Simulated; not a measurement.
# Sn4As3 (R-3m): equation of state

An exercise on one series of results from a longer session: the logs are not shown, and one member is left open.

Program: an electronic-structure code. Level of theory: DFT r²SCAN, scalar-relativistic, plane waves, PAW. These are calculated values, not measurements.

### The system as given

Symmetry: R-3m, No. 166, trigonal system. Conventional cell: a = 4.111 Å, b = 4.111 Å, c = 36.414 Å, α = 90.00°, β = 90.00°, γ = 120.00°. Around Sn (site symmetry 3m) lie 3 As at 2.76 Å. Around Sn (site symmetry 3m) lie 6 As at 2.87 to 3.04 Å. Around As (site symmetry -3m) lie 6 Sn at 2.87 Å. As (site symmetry 3m) has 6 Sn at 2.76 to 3.04 Å as nearest neighbours.

As a file:

```cif
data_structure
_symmetry_space_group_name_H-M 'P 1'
_symmetry_Int_Tables_number 1
_cell_length_a 12.3678
_cell_length_b 12.3678
_cell_length_c 12.3678
_cell_angle_alpha 19.131
_cell_angle_beta 19.131
_cell_angle_gamma 19.131
_cell_volume 177.61
loop_
_atom_site_label
_atom_site_type_symbol
_atom_site_fract_x
_atom_site_fract_y
_atom_site_fract_z
_atom_site_occupancy
Sn1 Sn 0.86459 0.86459 0.86459 1
Sn2 Sn 0.13541 0.13541 0.13541 1
Sn3 Sn 0.71092 0.71092 0.71092 1
Sn4 Sn 0.28908 0.28908 0.28908 1
As1 As 0.00000 0.00000 0.00000 1
As2 As 0.57002 0.57002 0.57002 1
As3 As 0.42998 0.42998 0.42998 1
```

An earlier run at r²SCAN left this cell at 25.373 Å³/atom and -0.02 GPa (10×10×10 mesh).

Volume factors to run: 0.980, 1.020, 0.960, 1.040.

The first run:

The input, input.yaml:

```yaml
crystal:
  lattice:
    - [2.0414711962, 1.1786439447, 12.0565502116]
    - [-2.0414711962, 1.1786439447, 12.0565502116]
    - [0.0, -2.3572878893, 12.0565502116]
  atoms:
    - { symbol: Sn, position: [0.8645865579, 0.8645865579, 0.8645865579] }
    - { symbol: Sn, position: [0.1354134421, 0.1354134421, 0.1354134421] }
    - { symbol: Sn, position: [0.7109208805, 0.7109208805, 0.7109208805] }
    - { symbol: Sn, position: [0.2890791195, 0.2890791195, 0.2890791195] }
    - { symbol: As, position: [0.0, 0.0, 0.0] }
    - { symbol: As, position: [0.5700206166, 0.5700206166, 0.5700206166] }
    - { symbol: As, position: [0.4299793834, 0.4299793834, 0.4299793834] }
basis:
  ecutwfc: 500
  ecutrho_ratio: 4
kpoints:
  mp_grid: { grid: [10, 10, 10] }
hamiltonian:
  xc: r2scan
scf:
  occupations: { method: gaussian, width: 0.05 }
output:
  forces: true
  stress: true
  eigenvalues: true
relax:
  f_tol: 0.01
  max_steps: 40
  cell: { stress_tol: 0.1, fix: [volume] }
```

Run with:

```
$ dft run input.yaml --threads 4 --pin off --max-ram 10240MiB --backend cpu --events-out ev --progress --plain --runs-dir out
```

Among the steps run: Scaling the volume by 0.980; At 1.020 of the relaxed volume; Scaling the volume by 0.960; Volume × 1.040.

One of the session's tables, all rows but one given; the rest of the session is left out.

| volume (Å³/atom) | energy (meV/atom) | pressure (GPa) |
| --- | --- | --- |
| 24.358 | 6.86 | 2.32 |
| 24.866 | ? | ? |
| 25.373 | 0.00 | -0.02 |
| 25.881 | 1.55 | -0.92 |
| 26.388 | 5.71 | -1.68 |

Q: Estimate the row for volume (Å³/atom) = 24.866 from the others.

Worked estimate for «energy (meV/atom)». A straight line through the neighbours (24.358, 6.86) and (25.373, 0.00) gives 6.86 + (0.00 − 6.86) × (24.866 − 24.358) / (25.373 − 24.358) = 3.43; a parabola fitted to 3 rows on both sides gives 1.77.

The run gave: energy (meV/atom): 1.58; pressure (GPa): 1.06. In «energy (meV/atom)» the line misses by +1.85 and the parabola by +0.19.

volume (Å³/atom), energy (meV/atom) and a bar:
```
    24.36        6.9 ##############################
    24.87        1.6 #######
    25.37        0.0 
    25.88        1.5 #######
    26.39        5.7 #########################
```

Caveats from the session: Spin–orbit coupling is left out, though the cell holds Sn; it can open a gap where p bands cross.

Wall-clock times with 7 atoms in the input, where recorded: r2SCAN fixed-volume relaxation (4 runs), 2.1 to 2.4 min each; r2SCAN single point, 2.4 min. They ran on 4 threads of Intel Xeon at 2.7 GHz. Each time covers all that its run computed. The hosts were shared, so the times are rough. The program was a development build.
